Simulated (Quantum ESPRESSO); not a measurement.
# MoW (Cmmm) in Quantum ESPRESSO: phonons with LDA

Aim: the phonons of MoW with LDA.

Program: Quantum ESPRESSO 7.5. These are calculated values, not measurements. Logs are shortened: lines on timing, memory, paths and dates and some standing lists are left out, and cuts for length are marked.

### 1 The crystal as given

It takes space group Cmmm (No. 65, orthorhombic). The conventional cell has a = 3.159 Å, b = 4.469 Å, c = 4.487 Å, α = 90.00°, β = 90.00°, γ = 90.00°. Around W (site symmetry mmm) lie 4 W at 2.74 Å and 4 Mo at 2.74 Å. Mo (site symmetry mmm) has 4 Mo at 2.74 Å and 4 W at 2.74 Å as nearest neighbours.

The cell comes from a database or a generator and needn't be the stable form of this composition.

### 2 Phonons, LDA

The input, pw.in:

```
&CONTROL
  calculation = 'scf'
  prefix = 'pwscf'
  outdir = './tmp'
  pseudo_dir = './pseudo'
  tprnfor = .true.
  tstress = .true.
  disk_io = 'low'
/
&SYSTEM
  ibrav = 0
  celldm(1) = 8
  nat = 2
  ntyp = 2
  ecutwfc = 80
  nbnd = 21
  occupations = 'smearing'
  smearing = 'gaussian'
  degauss = 0.01999163
/
&ELECTRONS
  conv_thr = 4d-10
  electron_maxstep = 120
  mixing_beta = 0.5
/
ATOMIC_SPECIES
W    183.8400 W.upf
Mo    95.9500 Mo.upf
CELL_PARAMETERS alat
  0.3730514720449  -0.5277767409398   0.0000000000000
  0.3730514720449   0.5277767409398   0.0000000000000
  0.0000000000000   0.0000000000000   1.0598042459973
ATOMIC_POSITIONS crystal
W      0.5000000000    0.5000000000    0.5000000000
Mo     0.0000000000    0.0000000000    0.0000000000
K_POINTS automatic
8 8 5 0 0 0
```

The input, relax.in:

```
&CONTROL
  calculation = 'vc-relax'
  prefix = 'pwscf'
  outdir = './tmp'
  pseudo_dir = './pseudo'
  tprnfor = .true.
  tstress = .true.
  disk_io = 'low'
  nstep = 40
  forc_conv_thr = 0.0001
  etot_conv_thr = 1d-06
/
&SYSTEM
  ibrav = 0
  celldm(1) = 8
  nat = 2
  ntyp = 2
  ecutwfc = 80
  nbnd = 21
  occupations = 'smearing'
  smearing = 'gaussian'
  degauss = 0.01999163
/
&ELECTRONS
  conv_thr = 4d-10
  electron_maxstep = 120
  mixing_beta = 0.5
/
&IONS
  ion_dynamics = 'bfgs'
/
&CELL
  cell_dynamics = 'bfgs'
  press = 0
  press_conv_thr = 0.2
/
ATOMIC_SPECIES
W    183.8400 W.upf
Mo    95.9500 Mo.upf
CELL_PARAMETERS alat
  0.3730514720449  -0.5277767409398   0.0000000000000
  0.3730514720449   0.5277767409398   0.0000000000000
  0.0000000000000   0.0000000000000   1.0598042459973
ATOMIC_POSITIONS crystal
W      0.5000000000    0.5000000000    0.5000000000
Mo     0.0000000000    0.0000000000    0.0000000000
K_POINTS automatic
8 8 5 0 0 0
```

The input, scf2.in:

```
&CONTROL
  calculation = 'scf'
  prefix = 'pwscf'
  outdir = './tmp'
  pseudo_dir = './pseudo'
  tprnfor = .true.
  tstress = .true.
  disk_io = 'low'
/
&SYSTEM
  ibrav = 0
  celldm(1) = 8
  nat = 2
  ntyp = 2
  ecutwfc = 80
  nbnd = 21
  occupations = 'smearing'
  smearing = 'gaussian'
  degauss = 0.01999163
/
&ELECTRONS
  conv_thr = 1d-13
  electron_maxstep = 120
  mixing_beta = 0.5
  startingpot = 'file'
  startingwfc = 'file'
/
ATOMIC_SPECIES
W    183.8400 W.upf
Mo    95.9500 Mo.upf
CELL_PARAMETERS alat
  0.3690760462676  -0.5245705465118   0.0000000000000
  0.3690760462676   0.5245705465118   0.0000000000000
  0.0000000000000   0.0000000000000   1.0374032063630
ATOMIC_POSITIONS crystal
W      0.5000000000    0.5000000000    0.5000000000
Mo     0.0000000000    0.0000000000    0.0000000000
K_POINTS automatic
8 8 5 0 0 0
```

The input, ph.in:

```
phonons of MoW
&INPUTPH
  prefix = 'pwscf'
  outdir = './tmp'
  tr2_ph = 1d-18
  fildyn = 'dyn'
  niter_ph = 90
  alpha_mix(1) = 0.4
/
0.0000000000 0.0000000000 0.0000000000
```

The input, dynmat.in:

```
&INPUT
  fildyn = 'dyn'
  asr = 'crystal'
  filout = 'dynmat.disp'
  fileig = 'dynmat.eig'
/
```

Potentials or basis: PseudoDojo 0.4.1 SR LDA standard.

On the command line:

```bash
OMP_NUM_THREADS=1 pw.x -in pw.in > pw.out
OMP_NUM_THREADS=1 pw.x -in relax.in > relax.out
OMP_NUM_THREADS=1 pw.x -in scf2.in > scf2.out
OMP_NUM_THREADS=1 ph.x -in ph.in > ph.out
OMP_NUM_THREADS=1 dynmat.x -in dynmat.in > dynmat.out
```

pw.out:

```text
This program is part of the open-source Quantum ESPRESSO suite
     for quantum simulation of materials; please cite
[... 9 lines left out ...]
     --------------------
     sticks:   dense  smooth     PW     G-vecs:    dense   smooth      PW
     Sum         637     637    205                20625    20625    3679

     Using Slab Decomposition

     bravais-lattice index     =            0
     lattice parameter (alat)  =       8.0000  a.u.
     unit-cell volume          =     213.6705 (a.u.)^3
     number of atoms/cell      =            2
     number of atomic types    =            2
     number of electrons       =        28.00
     number of Kohn-Sham states=           21
     kinetic-energy cutoff     =      80.0000  Ry
     charge density cutoff     =     320.0000  Ry
     scf convergence threshold =      4.0E-10
     mixing beta               =       0.5000
     number of iterations used =            8  plain     mixing
     Exchange-correlation= SLA  PW   NOGX NOGC
                           (   1   4   0   0   0   0   0)

     celldm(1)=   8.000000  celldm(2)=   0.000000  celldm(3)=   0.000000
     celldm(4)=   0.000000  celldm(5)=   0.000000  celldm(6)=   0.000000

     crystal axes: (cart. coord. in units of alat)
               a(1) = (   0.373051  -0.527777   0.000000 )
               a(2) = (   0.373051   0.527777   0.000000 )
               a(3) = (   0.000000   0.000000   1.059804 )

     reciprocal axes: (cart. coord. in units 2 pi/alat)
               b(1) = (  1.340298 -0.947370  0.000000 )
               b(2) = (  1.340298  0.947370 -0.000000 )
               b(3) = ( -0.000000  0.000000  0.943570 )

     PseudoPot. # 1 for W  read from file:
     W.upf
     Pseudo is Norm-conserving + core correction, Zval = 14.0
     Generated using ONCVPSP code by D. R. Hamann
     Using radial grid of 1380 points,  8 beta functions with:
                l(1) =   0
                l(2) =   0
                l(3) =   1
                l(4) =   1
                l(5) =   2
                l(6) =   2
                l(7) =   3
                l(8) =   3

     PseudoPot. # 2 for Mo read from file:
     Mo.upf
     Pseudo is Norm-conserving + core correction, Zval = 14.0
     Generated using ONCVPSP code by D. R. Hamann
     Using radial grid of 1602 points,  6 beta functions with:
                l(1) =   0
                l(2) =   0
                l(3) =   1
                l(4) =   1
                l(5) =   2
                l(6) =   2

     atomic species   valence    mass     pseudopotential
     W                14.00   183.84000     W ( 1.00)
     Mo               14.00    95.95000     Mo( 1.00)

      8 Sym. Ops., with inversion, found

   Cartesian axes

     site n.     atom                  positions (alat units)
         1        W      tau(   1) = (   0.3730515   0.0000000   0.5299021  )
         2        Mo     tau(   2) = (   0.0000000   0.0000000   0.0000000  )

     number of k points=    63  Gaussian smearing, width (Ry)=  0.0200
                       cart. coord. in units 2pi/alat
        k(    1) = (   0.0000000   0.0000000   0.0000000), wk =   0.0062500
        k(    2) = (   0.0000000   0.0000000   0.1887141), wk =   0.0125000
        k(    3) = (   0.0000000   0.0000000   0.3774282), wk =   0.0125000
        k(    4) = (   0.1675372   0.1184213   0.0000000), wk =   0.0250000
        k(    5) = (   0.1675372   0.1184213   0.1887141), wk =   0.0500000
        k(    6) = (   0.1675372   0.1184213   0.3774282), wk =   0.0500000
[... 55 lines left out ...]
        k(   62) = (  -1.3402976   0.0000000   0.1887141), wk =   0.0125000
        k(   63) = (  -1.3402976   0.0000000   0.3774282), wk =   0.0125000

     Dense  grid:    20625 G-vectors     FFT dimensions: (  30,  30,  50)

     Initial potential from superposition of free atoms

     starting charge      27.9985, renormalised to      28.0000
     Starting wfcs are   20 randomized atomic wfcs +    1 random wfcs

     Self-consistent Calculation

     iteration #  1     ecut=    80.00 Ry     beta= 0.50
     Davidson diagonalization with overlap
     ethr =  1.00E-02,  avg # of iterations =  3.3

     total energy              =    -292.39940725 Ry
     estimated scf accuracy    <       0.43461399 Ry

     iteration #  2     ecut=    80.00 Ry     beta= 0.50
     Davidson diagonalization with overlap
     ethr =  1.55E-03,  avg # of iterations =  2.3

     total energy              =    -292.17446034 Ry
     estimated scf accuracy    <       3.40484723 Ry

     iteration #  3     ecut=    80.00 Ry     beta= 0.50
     Davidson diagonalization with overlap
     ethr =  1.55E-03,  avg # of iterations =  2.0

     total energy              =    -292.58261428 Ry
     estimated scf accuracy    <       0.05299809 Ry

     iteration #  4     ecut=    80.00 Ry     beta= 0.50
     Davidson diagonalization with overlap
     ethr =  1.89E-04,  avg # of iterations =  1.6

     total energy              =    -292.58770721 Ry
     estimated scf accuracy    <       0.00077153 Ry

     iteration #  5     ecut=    80.00 Ry     beta= 0.50
     Davidson diagonalization with overlap
     ethr =  2.76E-06,  avg # of iterations =  5.4

     total energy              =    -292.58786918 Ry
     estimated scf accuracy    <       0.00008205 Ry

     iteration #  6     ecut=    80.00 Ry     beta= 0.50
     Davidson diagonalization with overlap
     ethr =  2.93E-07,  avg # of iterations =  2.0

     total energy              =    -292.58788477 Ry
     estimated scf accuracy    <       0.00000458 Ry

     iteration #  7     ecut=    80.00 Ry     beta= 0.50
     Davidson diagonalization with overlap
     ethr =  1.63E-08,  avg # of iterations =  2.0

     total energy              =    -292.58788580 Ry
     estimated scf accuracy    <       0.00000071 Ry

     iteration #  8     ecut=    80.00 Ry     beta= 0.50
     Davidson diagonalization with overlap
     ethr =  2.54E-09,  avg # of iterations =  1.9

     total energy              =    -292.58788591 Ry
     estimated scf accuracy    <       0.00000003 Ry

     iteration #  9     ecut=    80.00 Ry     beta= 0.50
     Davidson diagonalization with overlap
     ethr =  1.18E-10,  avg # of iterations =  2.1

     total energy              =    -292.58788592 Ry
     estimated scf accuracy    <          2.9E-09 Ry

     iteration # 10     ecut=    80.00 Ry     beta= 0.50
     Davidson diagonalization with overlap
     ethr =  1.05E-11,  avg # of iterations =  2.2

     End of self-consistent calculation

          k = 0.0000 0.0000 0.0000 (  2573 PWs)   bands (ev):

   -52.6178 -39.5460 -17.0039 -16.4441 -16.1996 -13.5794 -13.2063 -13.0098
    12.9047  15.8761  18.0439  20.1576  20.1675  20.2081  22.6444  23.0733
    23.2211  23.6625  24.3400  26.8581  32.6709

          k = 0.0000 0.0000 0.1887 (  2578 PWs)   bands (ev):

   -52.6177 -39.5467 -16.9656 -16.4405 -16.1996 -13.6348 -13.2126 -13.0098
    13.3187  16.0031  18.2102  19.9153  20.0869  20.6379  21.4590  22.8954
    23.2102  23.5556  24.2140  25.8309  33.9228

          k = 0.0000 0.0000 0.3774 (  2608 PWs)   bands (ev):

   -52.6176 -39.5478 -16.9011 -16.4347 -16.1995 -13.7268 -13.2228 -13.0097
    14.2407  16.1044  18.6740  19.3178  19.7871  20.0217  21.8513  22.5704
    23.2000  23.2138  23.8350  24.0153  35.4999

          k = 0.1675 0.1184 0.0000 (  2577 PWs)   bands (ev):

   -52.6077 -39.5274 -16.9713 -16.5323 -16.2625 -13.5822 -13.3100 -13.0700
    13.4474  16.3505  18.1818  19.9240  20.0448  20.7018  21.3241  22.9141
    23.0137  23.6069  24.6979  27.8975  32.0943

          k = 0.1675 0.1184 0.1887 (  2589 PWs)   bands (ev):

   -52.6076 -39.5280 -16.9414 -16.5323 -16.2622 -13.6271 -13.3086 -13.0705
    13.8294  16.4809  18.3167  19.6739  19.9664  20.5244  21.1454  22.6890
    23.0676  23.5401  24.3877  26.7782  33.4064

          k = 0.1675 0.1184 0.3774 (  2600 PWs)   bands (ev):

   -52.6075 -39.5289 -16.8898 -16.5344 -16.2617 -13.6962 -13.3110 -13.0712
    14.7158  16.5450  18.7137  19.3292  19.3546  19.4347  22.3489  22.4637
    22.7547  23.6704  24.1881  24.6388  35.5882

          k = 0.3351 0.2368 0.0000 (  2579 PWs)   bands (ev):

   -52.5833 -39.4822 -16.8911 -16.8312 -16.3173 -13.6461 -13.5902 -13.1183
    14.8233  17.3046  18.5142  19.3806  19.4548  19.7668  22.2920  22.4235
    23.2584  23.8902  24.4034  30.3659  30.8955

          k = 0.3351 0.2368 0.1887 (  2591 PWs)   bands (ev):

   -52.5833 -39.4825 -16.8915 -16.8287 -16.3177 -13.6569 -13.5820 -13.1171
    15.0167  17.2963  18.4276  19.0567  19.5997  19.7525  22.4920  22.7042
    23.0788  23.6954  24.3214  28.6379  32.3023
[... 283 lines left out ...]
          k =-0.1675-0.8289 0.1887 (  2580 PWs)   bands (ev):

   -52.5055 -39.3400 -17.2513 -16.8926 -16.7352 -14.0899 -13.6771 -13.4791
    16.3931  16.4724  16.6830  18.4320  20.4620  22.7323  22.9473  23.8837
    24.6588  25.9087  27.7856  29.7369  31.2642

          k =-0.1675-0.8289 0.3774 (  2577 PWs)   bands (ev):

   -52.5054 -39.3404 -17.2474 -16.8890 -16.7159 -14.0967 -13.6812 -13.5117
    17.0718  17.2578  17.4561  18.5201  19.4669  20.5709  22.3839  23.3828
    24.8262  25.1623  28.6195  29.2667  32.1981

          k = 0.0000-0.7105 0.0000 (  2584 PWs)   bands (ev):

   -52.5158 -39.3590 -17.1663 -16.8411 -16.7819 -13.9979 -13.6097 -13.4603
    15.8086  16.3351  16.4378  18.3104  21.0348  23.2372  23.6775  23.8569
    24.0453  25.4521  26.0747  29.8821  30.8443

          k = 0.0000-0.7105 0.1887 (  2573 PWs)   bands (ev):

   -52.5157 -39.3593 -17.1644 -16.8365 -16.7618 -14.0010 -13.6178 -13.4903
    16.1853  16.5344  16.7780  18.7543  20.0760  22.5925  23.4841  23.5874
    24.6799  24.9216  25.4666  27.6151  33.4762

          k = 0.0000-0.7105 0.3774 (  2591 PWs)   bands (ev):

   -52.5156 -39.3599 -17.1614 -16.8289 -16.7287 -14.0059 -13.6311 -13.5396
    16.9387  17.2418  17.4474  18.5673  20.0226  21.6762  21.9402  22.2459
    24.3942  25.2479  25.4558  26.7044  34.6341

          k =-1.3403 0.0000 0.0000 (  2544 PWs)   bands (ev):

   -52.4981 -39.3262 -17.3225 -16.9065 -16.7443 -14.1553 -13.6761 -13.4374
    15.6731  15.8883  15.9551  18.0490  22.7110  23.2644  24.0660  25.6894
    25.9524  26.0019  27.3182  30.0794  30.1615

          k =-1.3403 0.0000 0.1887 (  2582 PWs)   bands (ev):

   -52.4981 -39.3266 -17.3192 -16.9017 -16.7262 -14.1611 -13.6846 -13.4649
    15.9990  16.2421  16.2566  18.5040  20.9215  22.5203  24.3333  24.5384
    25.7237  25.9025  27.2727  30.0449  30.7443

          k =-1.3403 0.0000 0.3774 (  2580 PWs)   bands (ev):

   -52.4980 -39.3271 -17.3137 -16.8939 -16.6963 -14.1704 -13.6984 -13.5100
    16.6157  16.9225  17.2702  18.8816  19.8178  21.5727  21.8872  22.3546
    25.7838  27.1945  27.9102  29.5512  31.5148

     the Fermi energy is    21.4120 ev

!    total energy              =    -292.58788592 Ry
     estimated scf accuracy    <          1.2E-10 Ry
     smearing contrib. (-TS)   =      -0.00269009 Ry
     internal energy E=F+TS    =    -292.58519583 Ry

     The total energy is F=E-TS. E is the sum of the following terms:
     one-electron contribution =     -34.51423407 Ry
     hartree contribution      =      33.98824993 Ry
     xc contribution           =     -53.43545566 Ry
     ewald contribution        =    -238.62375603 Ry

     convergence has been achieved in  10 iterations

     Forces acting on atoms (cartesian axes, Ry/au):

     atom    1 type  1   force =     0.00000000    0.00000000    0.00000000
     atom    2 type  2   force =     0.00000000    0.00000000    0.00000000

     Total force =     0.000000     Total SCF correction =     0.000000

     Computing stress (Cartesian axis) and pressure

          total   stress  (Ry/bohr**3)                   (kbar)     P=     -110.09
  -0.00072203   0.00000000   0.00000000         -106.21        0.00        0.00
   0.00000000  -0.00064849   0.00000000            0.00      -95.40        0.00
   0.00000000   0.00000000  -0.00087454            0.00        0.00     -128.65

=------------------------------------------------------------------------------=
   JOB DONE.
=------------------------------------------------------------------------------=
```

Wall time 14 min (1 thread of Arm Neoverse V2, shared host); peak memory 0.11 GiB.

What came out:

```
Free energy                            : -3980.9055 eV
Relaxed volume                         : 15.24 Å³/atom
Relaxed cell                           : a = 2.715 Å, b = 2.715 Å, c = 4.392 Å, α = 90.00°, β = 90.00°, γ = 109.74°
Space group after relaxing (to 0.05 Å) : Cmmm (No. 65)
Pressure after relaxing                : 0.0 GPa
Band gap on the k mesh                 : none (metal or under the smearing width)
Highest phonon frequency at Γ          : 250 cm⁻¹
```

Step by step:
| step | energy change (eV) | largest force (eV/Å) | pressure (GPa) | volume (Å³) |
| --- | --- | --- | --- | --- |
| 1 | 0.0000 | 0.0000 | -11.01 | 31.66 |
| 2 | -0.0333 | 0.0000 | 6.04 | 29.92 |
| 3 | -0.0443 | 0.0000 | -0.24 | 30.50 |
| 4 | -0.0447 | 0.0000 | -0.07 | 30.48 |
| 5 | -0.0449 | 0.0000 | 0.01 | 30.48 |
| 6 | -0.0449 | 0.0000 | 0.00 | 30.48 |

Final structure:
```xyz
2
Lattice="1.5625 -2.2207 0.0000 1.5625 2.2207 0.0000 0.0000 0.0000 4.3918" Properties=species:S:1:pos:R:3 pbc="T T T"
W     1.5625    0.0000    2.1959
Mo    0.0000    0.0000    0.0000
```

Phonon frequencies in cm⁻¹ (negative: imaginary):
```
              q point        frequencies
(0.000, 0.000, 0.000)  0 0 0 159 183 250
```

Optical modes at Γ, degenerate ones joined:
| cm⁻¹ | components | symmetry | active in |
| --- | --- | --- | --- |
| 159 | 1 | B2u | IR |
| 183 | 1 | B3u | IR |
| 250 | 1 | B1u | IR |

Caveat: the mesh is thin for the phonons of a metal. Spin-orbit coupling is left out, which matters for the levels of W.
